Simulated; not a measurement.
VRu, one cell by several methods

```
V Ru
1.0
     3.00000    0.00000    0.00000
     0.00000    3.00000    0.00000
     0.00000    0.00000    3.00000
V Ru
1 1
Direct
  0.50000 0.50000 0.50000
  0.00000 0.00000 0.00000
```

Atoms are numbered in the order listed.

The cell is COD entry 1527980, as deposited and not checked against the literature; nothing was relaxed.

Other magnetic orders may lie lower; this is the state that the run reached.

All numbers are computed: DFT, PBE, PAW with the program's default frozen-core files, scalar-relativistic; DFT, PBE, all-electron PAW with datasets made for the crystal, scalar-relativistic; DFT, PBE, all-electron LAPW, scalar-relativistic.

For PAW: a Γ-centred 11×11×11 k mesh, Fermi–Dirac smearing of 0.08 eV, cutoff 420 eV, spin-polarised from start moments V1 1.5 μB. The crystal-made all-electron datasets (AE datasets) take a cutoff of 300 eV at this cell. LAPW targets a basis error of 0.25 meV/atom. The runs share mesh, smearing and spin set-up. Plane-wave (PAW) pressures include the program's estimate of the Pulay term.

Stress and pressure are positive in compression.

Levels count from the Fermi level.

```
                              quantity     PAW  AE datasets    LAPW
                        pressure (GPa)    1.74         1.66    1.65
               moment of the cell (μB)   0.371        0.381   0.381
highest filled spin-up level at Γ (eV)  -2.132       -2.131  -2.131
  lowest empty spin-up level at Γ (eV)   0.575        0.577   0.577
highest filled spin-up level at M (eV)  -3.795       -3.794  -3.794
  lowest empty spin-up level at M (eV)   0.215        0.218   0.218
```

PAW's pressure differs from the LAPW value by +0.09 GPa. Datasets made for the crystal and LAPW share parts of one code, so their agreement isn't an independent check.

Run times: 3 timed runs behind this (inputs of 2 atoms) took 23 to 77 s of wall time each, on one thread (processor not recorded). Launch command: `dft run input.yaml --threads 1 --pin off --max-ram 3072MiB --backend cpu --events-out ev --progress --plain --runs-dir out`. The program was a development build.
